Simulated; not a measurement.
**Coordination and ¹⁷O quadrupole coupling in La2CO5**

Cell: a computed structure from the Materials Project (it need not be an observed phase).

```cif
data_La2CO5
_symmetry_space_group_name_H-M 'Ama2'
_symmetry_Int_Tables_number 40
_cell_length_a 15.9805
_cell_length_b 7.0735
_cell_length_c 4.1463
_cell_angle_alpha 90.000
_cell_angle_beta 90.000
_cell_angle_gamma 90.000
loop_
_atom_site_label
_atom_site_type_symbol
_atom_site_symmetry_multiplicity
_atom_site_Wyckoff_symbol
_atom_site_fract_x
_atom_site_fract_y
_atom_site_fract_z
La La 8 c 0.4053 0.1664 0.4989
C C 4 b 0.2500 0.0338 0.1013
O7 O 8 c 0.3218 0.9913 0.9725
O11 O 8 c 0.9431 0.1673 0.4981
O15 O 4 b 0.2500 0.1229 0.3724
```

One atom of each set is listed; the run and its k-mesh use a cell of 16 atoms with edges of 15.98, 4.10, 4.10 Å.

Computed with an electronic-structure code: DFT, PBE, plane waves and PAW, scalar-relativistic, 420 eV cutoff, Γ-centred 2×7×7 k-points, Fermi–Dirac smearing 0.02 eV.

Q(¹⁷O) = -25.58 mb.

Task: Order the O environments from the weakest to the strongest quadrupole coupling.
A. O11: 4 La at 2.42–2.46 Å
B. O7: 1 C at 1.30 Å; also 3 La at 2.66–2.84 Å
C. O15: 1 C at 1.29 Å; also 2 La at 2.55 Å

Result: A (0.707 MHz, η = 0.20), C (6.53 MHz, η = 0.83), B (7.53 MHz, η = 0.89).

The largest force is 0.3 eV/Å, so the atoms aren't at the calculated equilibrium and relaxing them would move these values. Without spin–orbit coupling (the program notes it for La) the gradients can shift by some per cent, and by up to a factor of two, as the program warns.

Run time: the run behind this (16 atoms in its input) needed 2 min of wall time on one thread of AMD EPYC 7R43 (Zen 3). Command: `dft run input.yaml --threads 1 --pin off --max-ram 2560MiB --backend cpu --events-out ev --progress --plain --runs-dir out`. The host was shared with other jobs. The program was a development build.
